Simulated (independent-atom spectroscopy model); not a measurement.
Cs₂HfI₆: photoelectron survey

Material: Cs₂HfI₆, density 5.119 g/cm³ (from a cell in the Crystallography Open Database). Peak areas are calculated for a homogeneous solid (computed cross sections, dipole angular factors, TPP-2M paths, tabulated binding energies of the elements, no chemical shifts). The TPP-2M gap parameter is set to 0, which shortens the paths if the solid is an insulator. At this photon energy non-dipole terms are ignored and TPP-2M is extrapolated. Listed are full shells bound by more than 14 eV, with kinetic energy above 150 eV and area above 1 % of the strongest (a doublet is listed only if both partners pass the cuts on binding and kinetic energy, and then whole if its stronger partner passes 1 %); Auger lines and the 2s levels of N, O and F are left out, and shallow levels are bands in real solids.

Conditions: photon energy 9251.7 eV, 54.7° between source and analyser.

| binding energy (eV) | assignment | relative intensity |
| --- | --- | --- |
| 48.9 | I 4d5/2 | 1.2 |
| 50.6 | I 4d3/2 | 0.88 |
| 123.0 | I 4p | 8.5 |
| 161.3 | Cs 4p3/2 | 2.2 |
| 172.4 | Cs 4p1/2 | 1.3 |
| 186.0 | I 4s | 4.6 |
| 211.5 | Hf 4d5/2 | 1.7 |
| 220.0 | Hf 4d3/2 | 1.3 |
| 232.3 | Cs 4s | 1.7 |
| 380.7 | Hf 4p3/2 | 3.2 |
| 438.2 | Hf 4p1/2 | 1.9 |
| 538.0 | Hf 4s | 1.9 |
| 619.3 | I 3d5/2 | 7.0 |
| 630.8 | I 3d3/2 | 5.1 |
| 726.6 | Cs 3d5/2 | 3.0 |
| 740.5 | Cs 3d3/2 | 2.2 |
| 875.0 | I 3p3/2 | 25.8 |
| 931.0 | I 3p1/2 | 14.9 |
| 1003.0 | Cs 3p3/2 | 9.9 |
| 1071.0 | Cs 3p1/2 | 5.8 |
| 1072.0 | I 3s | 19.1 |
| 1211.0 | Cs 3s | 7.0 |
| 1662.0 | Hf 3d5/2 | 7.5 |
| 1716.0 | Hf 3d3/2 | 5.6 |
| 2107.0 | Hf 3p3/2 | 12.3 |
| 2365.0 | Hf 3p1/2 | 7.0 |
| 2601.0 | Hf 3s | 5.8 |
| 4557.0 | I 2p3/2 | 100.0 |
| 4852.0 | I 2p1/2 | 55.9 |
| 5012.0 | Cs 2p3/2 | 35.8 |
| 5188.0 | I 2s | 50.8 |
| 5359.0 | Cs 2p1/2 | 19.8 |
| 5714.0 | Cs 2s | 16.3 |
